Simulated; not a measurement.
## CaIr2: course of a relaxation

These are results of DFT PBEsol, scalar-relativistic, plane waves, PAW, not measurements. Settings: 420 eV cutoff, 8×8×8 k-mesh, Gaussian smearing of 0.10 eV, no spin polarisation.

What was changed in ScIr2: Sc → Ca on all its sites, cell and atoms relaxed.

Spin–orbit coupling is left out, which can shift energies with elements as heavy as these.

Command:

```bash
dft run input.yaml --threads 1 --pin off --max-ram 2560MiB --backend cpu --events-out ev --progress --plain --runs-dir out
```

Input:

```yaml
crystal:
  lattice:
    - [0.0, 3.6952855027, 3.6952855027]
    - [3.6952855027, 0.0, 3.6952855027]
    - [3.6952855027, 3.6952855027, 0.0]
  atoms:
    - { symbol: Ca, position: [0.5, 0.5, 0.5] }
    - { symbol: Ca, position: [0.75, 0.75, 0.75] }
    - { symbol: Ir, position: [0.125, 0.125, 0.125] }
    - { symbol: Ir, position: [0.625, 0.125, 0.125] }
    - { symbol: Ir, position: [0.125, 0.125, 0.625] }
    - { symbol: Ir, position: [0.125, 0.625, 0.125] }
basis:
  ecutwfc: 420
kpoints:
  mp_grid: { grid: [8, 8, 8] }
hamiltonian:
  xc: pbesol
scf:
  occupations: { method: gaussian, width: 0.1 }
output:
  forces: true
  stress: true
  eigenvalues: true
relax:
  adjacent_minimum: "off"
  f_tol: 0.01
  max_steps: 60
  cell: { stress_tol: 0.1 }
```

F is the free energy. Steps run on the plane waves of an earlier cell, but the last one, and at times one on the way, on a freshly chosen basis, so a repeated geometry can differ a little in energy.

At step 2 the energy rises: a step can overshoot before the optimiser corrects it.

Steps:

```tsv
step	F − F(1) (eV)	largest force component (eV/Å)	V (Å³/atom)	P (GPa)
1	0.0000	0.000	16.820	7.71
2	0.0705	0.000	18.416	-8.59
3	-0.0892	0.000	17.539	-0.68
4	-0.0901	0.000	17.475	-0.01
5	-0.0909	0.000	17.475	-0.02
```

Relaxed structure:

```cif
data_structure
_symmetry_space_group_name_H-M 'P 1'
_symmetry_Int_Tables_number 1
_cell_length_a 5.2929
_cell_length_b 5.2929
_cell_length_c 5.2929
_cell_angle_alpha 60.000
_cell_angle_beta 60.000
_cell_angle_gamma 60.000
_cell_volume 104.85
loop_
_atom_site_label
_atom_site_type_symbol
_atom_site_fract_x
_atom_site_fract_y
_atom_site_fract_z
_atom_site_occupancy
Ca1 Ca 0.50000 0.50000 0.50000 1
Ca2 Ca 0.75000 0.75000 0.75000 1
Ir1 Ir 0.12500 0.12500 0.12500 1
Ir2 Ir 0.62500 0.12500 0.12500 1
Ir3 Ir 0.12500 0.12500 0.62500 1
Ir4 Ir 0.12500 0.62500 0.12500 1
```

Symmetry: Fd-3m, No. 227, cubic system. Conventional cell: a = 7.485 Å, b = 7.485 Å, c = 7.485 Å, α = 90.00°, β = 90.00°, γ = 90.00°. Around Ca (site symmetry -43m) lie 12 Ir at 3.10 Å and 4 Ca at 3.24 Å. Ir (site symmetry -3m) has 6 Ir at 2.65 Å as nearest neighbours.

The run converged. It took 51 s on 1 thread of Arm Neoverse V1, with other jobs on the host, peak memory 0.43 GiB.